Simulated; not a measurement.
CaCl₂ (Fm-3m) from a database structure, relaxed with r2SCAN, was run in a plane-wave code under altered settings. All numbers are computed, without spin polarisation but where a row says otherwise.

```
CELL_PARAMETERS angstrom
0.00000 3.35039 3.35039
3.35039 0.00000 3.35039
3.35039 3.35039 0.00000
ATOMIC_POSITIONS crystal
Ca 0.00000 0.00000 0.00000
Cl 0.25000 0.25000 0.25000
Cl 0.75000 0.75000 0.75000
```

The base run's other keys:
```yaml
kpoints:
  mp_grid: { grid: [4, 4, 4] }
hamiltonian:
  xc: hse06
scf:
  occupations: { method: fixed }
  n_extra_bands: 4
```

It takes 10 iterations with 1459 plane waves at 420 eV and 8 k points, and leaves a mean stress of +0.35 GPa. The gap over this mesh is 6.287 eV. It ran on 4 threads of Intel(R) Xeon(R) Platinum 8488C (Sapphire Rapids), with other jobs on the host.

Outcomes, with energy and stress as changes against the base:
```
                                  setting    outcome  ΔF (meV/atom)  Δ mean stress (GPa)  gap on the mesh (eV)  iterations  wall time
PBE hybrid, exx coeff 0.05, omega 0.5 1/Å  converged              –                 +0.4                 5.021           9      7.8 s
    PBE hybrid, exx coeff 0.2, unscreened  converged              –                  0.0                 6.601          11      5.3 s
 PBE hybrid, exx coeff 1.0, omega 0.5 1/Å  converged              –                 -1.2                 7.935          17      6.7 s
 PBE hybrid, exx coeff 1.5, omega 0.3 1/Å    refused              –                    –                     –           –     0.03 s
                       basis.ecutwfc: 600  converged           -0.2                  0.0                 6.286          11      9.4 s
```
A dash marks a value that wasn't obtained or can't be compared. Stress is positive in compression. The base took 8 s.

- PBE hybrid, exx coeff 0.05, omega 0.5 1/Å. That is 5 % exact exchange, screened with ω = 0.5 1/Å, against HSE06's 25 % screened at 0.208 1/Å. The mean stress moves by +0.4 GPa and the gap on the mesh by -1.266 eV (to 5.021). Totals of different functionals aren't comparable.
- PBE hybrid, exx coeff 0.2, unscreened. That is 20 % exact exchange, at all ranges, against HSE06's 25 % screened at 0.208 1/Å. The mean stress moves by 0.0 GPa and the gap on the mesh by +0.314 eV (to 6.601). Totals of different functionals aren't comparable.
- PBE hybrid, exx coeff 1.0, omega 0.5 1/Å. That is 100 % exact exchange, screened with ω = 0.5 1/Å, against HSE06's 25 % screened at 0.208 1/Å. The mean stress moves by -1.2 GPa and the gap on the mesh by +1.649 eV (to 7.935). Totals of different functionals aren't comparable.
- PBE hybrid, exx coeff 1.5, omega 0.3 1/Å. The input is refused before any iteration. Error: invalid value for `hamiltonian.xc.exx.coeff`: must be finite and in (0, 1]; got 1.5

Within 1 meV an atom, 0.1 GPa and 0.005 eV of the base stay: basis.ecutwfc: 600.

The stress of a hybrid is loosely converged in these runs.

The meshes of the hybrids are coarse, so their gaps aren't converged to the digits shown.
